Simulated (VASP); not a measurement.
# VIr: equation of state with PBE

Crystal: VIr.

```
Ir V
1.0
     2.76974    0.00000    0.00000
     0.00000    2.76974    0.00000
     0.00000    0.00000    3.65100
Ir V
1 1
Direct
  0.00000 0.00000 0.00000
  0.50000 0.50000 0.50000
```

* Program: VASP 6.6.1
* Task: equation of state
* Functional: PBE
* Potentials or basis: VASP PAW PBE potentials, release 64 (Ir, V_sv)
* Cutoff: 520 eV
* k mesh: 10 × 10 × 7
* Occupations: fermi-dirac, width 0.05 eV
* Spin: collinear spin, ferromagnetic start
* Starting moments: [0.6, 2.0] μB
* Further INCAR settings: ALGO = Normal; EDIFF = 1e-07; NBANDS = 22

```
Equilibrium volume                        : 13.91 Å³/atom
Bulk modulus at fixed shape and positions : 274 GPa
Pressure derivative of the bulk modulus   : 4.7
```

Energy against volume, from the lowest point:
| volume (Å³/atom) | energy (meV/atom) |
| --- | --- |
| 13.164 | 37.59 |
| 13.444 | 13.79 |
| 13.724 | 1.68 |
| 14.004 | 0.00 |
| 14.284 | 7.64 |
| 14.564 | 23.59 |
| 14.844 | 46.93 |

All runs of the series together: 8.9 min on 1 thread of Intel(R) Xeon(R) Platinum 8488C (Sapphire Rapids), on a shared host.

Caveat: the cell was scaled at fixed shape and fractional positions, which overstates the stiffness of a crystal with free parameters, most of all of layers and chains. The run has no spin-orbit coupling, so splittings on Ir are missing.
